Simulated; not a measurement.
**CdSe with Bi replacing Cd: Gradients around a point defect**

Defect: Bi replacing Cd, cell charge +1, 32 atoms; a supercell of CdSe (wurtzite type, P6_3mc) built from a COD entry (the entry's cell lengths or inner coordinates differ somewhat from later room-temperature determinations), with all atoms left at the host's positions.

```cif
data_Cd15BiSe16
_symmetry_space_group_name_H-M 'P3m1'
_symmetry_Int_Tables_number 156
_cell_length_a 8.6000
_cell_length_b 8.6000
_cell_length_c 14.0400
_cell_angle_alpha 90.000
_cell_angle_beta 90.000
_cell_angle_gamma 120.000
loop_
_atom_site_label
_atom_site_type_symbol
_atom_site_symmetry_multiplicity
_atom_site_Wyckoff_symbol
_atom_site_fract_x
_atom_site_fract_y
_atom_site_fract_z
Bi Bi 1 a 0.0000 0.0000 0.0000
Cd2 Cd 1 a 0.0000 0.0000 0.5000
Cd3 Cd 3 d 0.0000 0.5000 0.0000
Cd4 Cd 3 d 0.0000 0.5000 0.5000
Cd9 Cd 3 d 0.1667 0.8333 0.2500
Cd10 Cd 3 d 0.1667 0.8333 0.7500
Cd15 Cd 1 c 0.6667 0.3333 0.2500
Cd16 Cd 1 c 0.6667 0.3333 0.7500
Se17 Se 1 a 0.0000 0.0000 0.1925
Se18 Se 1 a 0.0000 0.0000 0.6925
Se19 Se 3 d 0.0000 0.5000 0.1925
Se20 Se 3 d 0.0000 0.5000 0.6925
Se25 Se 3 d 0.1667 0.8333 0.4425
Se26 Se 3 d 0.1667 0.8333 0.9425
Se31 Se 1 c 0.6667 0.3333 0.4425
Se32 Se 1 c 0.6667 0.3333 0.9425
```

One atom of each set is listed.

Level of theory: DFT, PBE, plane waves and PAW, scalar-relativistic, 420 eV cutoff, Γ-centred 3×3×2 k-points, Fermi–Dirac smearing 0.01 eV, cell charge +1.

C_Q = eQV_zz/h, which is 24.18 MHz for Q = 1 b and V_zz = 10²¹ V/m²; η = (V_xx − V_yy)/V_zz.

Moments used: Q(209Bi) = -516.0 mb. A dash for C_Q marks nuclei without such a moment.

The last gradient column comes from a run on the pure host: its own cell of 4 atoms at the same lattice, PBE, 9×9×5 k-points, atoms as given. Small differences can come from the two k-meshes. The host run has forces up to 0.3 eV/Å, so its positions are off equilibrium and its gradients hang on them. Its pressure is 3 GPa.

Q: List the sites by distance from the defect with their parameters.

A: The run is not spin-polarised.

| site | atoms alike | distance (Å) | V_zz (10²¹ V/m²) | η | C_Q (MHz) | V_zz (η) in the pure host |
| --- | --- | --- | --- | --- | --- | --- |
| Bi | 1 | 0.00 | 7.14 | 0.00 | -89.1 | Cd 3.00 (0.00) |
| Se26 | 3 | 2.61 | 6.04 | 0.72 | – | -1.62 (0.00) |
| Se17 | 1 | 2.70 | 6.46 | 0.00 | – | -1.62 (0.00) |
| Cd9 | 3 | 4.30 | 2.02 | 0.92 | – | 3.00 (0.00) |
| Cd10 | 3 | 4.30 | 5.64 | 0.01 | – | 3.00 (0.00) |
| Cd3 | 3 | 4.30 | -1.95 | 0.42 | – | 3.00 (0.00) |
| Se18 | 1 | 4.32 | -1.36 | 0.00 | – | -1.62 (0.00) |
| Se32 | 1 | 5.03 | -4.32 | 0.00 | – | -1.62 (0.00) |
| Se19 | 3 | 5.08 | 1.08 | 0.68 | – | -1.62 (0.00) |
| Se31 | 1 | 7.95 | -0.32 | 0.00 | – | -1.62 (0.00) |
| Cd4 | 3 | 8.23 | 3.54 | 0.04 | – | 3.00 (0.00) |

The nearest sites are listed, then the nearest (where missing) and the farthest of each element: 11 of 16 sites, with |V_zz| up to 3.83 on the others.

Against the pure host, among the host's own atoms, the gradient tensor moves most on Se17 at 2.70 Å, by 8.08 along its most changed direction (V_zz from -1.62 to 6.46); on Cd4, the farthest listed (8.23 Å), it moves by 0.54. On Se26, Cd3 and Se19 the largest value lies along another axis than in the host, so the two V_zz can't be compared directly. On Se17 the defect's part outweighs the host's, and V_zz turns sign along the same axis.

The impurity has 4 Se at 2.61–2.70 Å.

The defect repeats with the cell of 32 atoms, so it feels its images. Cd3, Se32, Se19, Se31 and Cd4 lie about as near to a second image as to the first, so V_zz and η there (zeros too) aren't those beside a lone defect. A uniform background compensates the cell's charge. Spin–orbit coupling is left out, which by the program's warning shifts gradients at and beside heavy atoms such as Bi by some per cent, and by up to a factor of two. With a gap of 0.7 eV on this mesh, small gradients can still move by 0.1 × 10²¹ V/m² or more as the k-mesh gets denser. The neighbours have not yet relaxed around the defect (largest force 1.8 eV/Å), and relaxing can change the values around it severalfold. Where η is near 1 the sign of V_zz means little.

Cost: of two timed runs behind this (inputs of 4 to 32 atoms), the shorter took 41 s of wall time and the longer 1.8 min, on 1 to 4 threads of Arm Neoverse N1 or Arm Neoverse V2. Launch command of the longer: `dft run input.yaml --threads 4 --pin off --max-ram 8192MiB --backend cpu --events-out ev --progress --plain --runs-dir out`. The machines were shared, so the times are rough. The program was a development build.
